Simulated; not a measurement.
Structure: a 4-atom cell of HBr started from a crystallographic database with hydrogen sites as listed, at its r2SCAN+rVV10 minimum. Space group Cmc2_1 (No. 36), orthorhombic; a = 6.113 Å, b = 5.226 Å, c = 5.383 Å in the conventional setting, 21.49 Å³ an atom. Around H lie 1 Br at 1.45 Å; around Br lie 1 H at 1.45 Å.

5 runs of the program on this cell differ in the functional (and in the settings that go with it). Levels are in eV from each run's valence top; v1 is the last filled band, c1 the first empty one.

Run A, mean stress -0.4 GPa (compression positive):

| point | v2 | v1 | c1 | c2 |
| --- | --- | --- | --- | --- |
| Γ | -0.46 | 0.00 | 4.22 | 5.66 |
| Y | -0.90 | -0.69 | 4.69 | 4.86 |
| F₀ | -0.96 | -0.66 | 4.91 | 5.10 |
| Z | -0.29 | -0.29 | 6.63 | 6.63 |

Run B, mean stress +0.5 GPa (compression positive):

| point | v2 | v1 | c1 | c2 |
| --- | --- | --- | --- | --- |
| Γ | -0.43 | 0.00 | 5.24 | 6.20 |
| Y | -0.87 | -0.68 | 5.27 | 5.61 |
| F₀ | -0.92 | -0.65 | 5.49 | 5.84 |
| Z | -0.28 | -0.28 | 7.42 | 7.42 |

Run C, mean stress +0.6 GPa (compression positive):

| point | v2 | v1 | c1 | c2 |
| --- | --- | --- | --- | --- |
| Γ | -0.39 | 0.00 | 7.40 | 8.70 |
| Y | -0.88 | -0.75 | 7.65 | 7.93 |
| F₀ | -0.93 | -0.72 | 7.89 | 8.18 |
| Z | -0.31 | -0.31 | 9.89 | 9.89 |

Run D, mean stress +0.9 GPa (compression positive):

| point | v2 | v1 | c1 | c2 |
| --- | --- | --- | --- | --- |
| Γ | -0.40 | 0.00 | 6.65 | 7.89 |
| Y | -0.87 | -0.73 | 6.88 | 7.17 |
| F₀ | -0.93 | -0.70 | 7.11 | 7.41 |
| Z | -0.30 | -0.30 | 9.07 | 9.07 |

Run E, mean stress +1.7 GPa (compression positive):

| point | v2 | v1 | c1 | c2 |
| --- | --- | --- | --- | --- |
| Γ | -0.43 | 0.00 | 4.61 | 5.68 |
| Y | -0.86 | -0.67 | 4.78 | 5.10 |
| F₀ | -0.92 | -0.64 | 5.00 | 5.33 |
| Z | -0.27 | -0.27 | 6.82 | 6.82 |

Question: Match the runs to LDA, PBE, r2SCAN, DDH-PBE0, PBE0.

Answer: A is LDA, B is r2SCAN, C is DDH-PBE0, D is PBE0, E is PBE. In order of the gap: LDA 4.22, PBE 4.61, r2SCAN 5.24, PBE0 6.65, DDH-PBE0 7.40 eV.

No spin polarisation and no zero-point or thermal motion.

The runs are scalar-relativistic, without spin-orbit coupling.

The program warns that its thresholds are loose for a hybrid's stress.

The meshes of the hybrids are coarse, so their gaps aren't converged to the digits shown.

Timing: 8 timed runs behind this (inputs of 4 atoms) needed 1.8 to 35 s of wall time each (median 9.9 s), on 2 threads of AMD EPYC 9R45 (Zen 5). Among them: LDA single point, 1.8 s; PBE band structure, 2.4 s; r2SCAN single point, 3.5 s; PBE0 single point, 26 s; r2SCAN+rVV10 relaxation, 34 s. Launch command: `dft run input.yaml --threads 2 --pin off --max-ram 2211MiB --backend cpu --events-out ev --progress --plain --runs-dir out`. Each time covers all that its run computed. The hosts were shared with other jobs. The program was a development build.
